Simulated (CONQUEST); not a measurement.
Runs of CONQUEST 1.3 on ZnSe (Stilleite). The structure is cubic, space group F-43m (No. 216). Conventional cell: a = 5.668 Å, b = 5.668 Å, c = 5.668 Å, α = 90.00°, β = 90.00°, γ = 90.00°. Se (site symmetry -43m) has 4 Zn at 2.45 Å as nearest neighbours. Zn (site symmetry -43m) is surrounded by 4 Se at 2.45 Å. 

| task | level | potentials or basis | cell | k mesh | ensemble | temperature | max steps of the ions | SCF tolerance | other keys | gap on the mesh (eV) | pressure (GPa) | largest force (eV/Å) |
| --- | --- | --- | --- | --- | --- | --- | --- | --- | --- | --- | --- | --- |
| single point | PBE | PseudoDojo NC PBE, SZ, grid cutoff 120 Ha | atoms moved at random, drawn with an rms of 0.05 Å | 7 × 7 × 5 | - | - | - | 1e-06 | - | 0.72 | 11.9 | 0.41 |
| single point | PBE | PseudoDojo NC PBE, DZ, grid cutoff 120 Ha | as given | 7 × 7 × 5 | - | - | - | 1e-06 | - | 1.16 | 6.3 | - |
| single point | PBE | PseudoDojo NC PBE, DZP, multi-site functions of range 10 bohr, grid cutoff 120 Ha | atoms moved at random, drawn with an rms of 0.05 Å | 7 × 7 × 5 | - | - | - | 1e-06 | - | 1.41 | 4.7 | 0.35 |
| single point | PBE | PseudoDojo NC PBE, SZP, grid cutoff 120 Ha | as given | 8 × 8 × 6 | - | - | - | 1e-06 | - | 1.67 | 5.4 | - |
| single point | PBE | PseudoDojo NC PBE, SZP, grid cutoff 120 Ha | as given | 7 × 7 × 5 | - | - | - | 1e-06 | - | 1.67 | 5.4 | - |
| single point | PBE | PseudoDojo NC PBE, DZP, grid cutoff 120 Ha | atoms moved at random, drawn with an rms of 0.05 Å | 7 × 7 × 5 | - | - | - | 1e-06 | - | 1.43 | 4.4 | 0.35 |
| single point | PBE | PseudoDojo NC PBE, DZP, grid cutoff 120 Ha | as given | 7 × 7 × 5 | - | - | - | 1e-06 | - | 1.49 | (a) | - |
| single point | PBE | PseudoDojo NC PBE, DZP, multi-site functions of range 8 bohr, grid cutoff 120 Ha | atoms moved at random, drawn with an rms of 0.05 Å | 7 × 7 × 5 | - | - | - | 1e-06 | - | 1.42 | 4.6 | 0.35 |
| single point | PBE | PseudoDojo NC PBE, DZP, multi-site functions of range 5 bohr, grid cutoff 120 Ha | atoms moved at random, drawn with an rms of 0.05 Å | 7 × 7 × 5 | - | - | - | 1e-06 | - | 1.72 | 4.6 | 0.34 |

Alike in all rows: no spin polarisation; smearing fermi-dirac 0.05 eV.

Q: Fill in the values left out.

A: (a) 4.3.

Caveats: the basis of atomic orbitals isn't converged, which shifts pressures, moduli and gaps; an odd mesh through Γ misses points on the zone boundary, where band edges often lie (some runs); the atomic basis is small (some runs); the run breaks the cell's symmetry a little (some runs); multi-site functions contract the basis, which raises the energy a little and makes forces and stress less exact (some runs); the box holds several primitive cells, so bands are folded and the points are those of the box's own zone (some runs).

A k mesh can miss the band edges, and the runs leave out spin-orbit coupling on Se.

Time and hardware: 9 timed runs behind this (PBE single point) took 9.8 to 79 s of wall time each (median 42 s), on one thread of various Intel Xeon processors. Launch command: `Conquest`. The hosts were shared, so the times are rough.
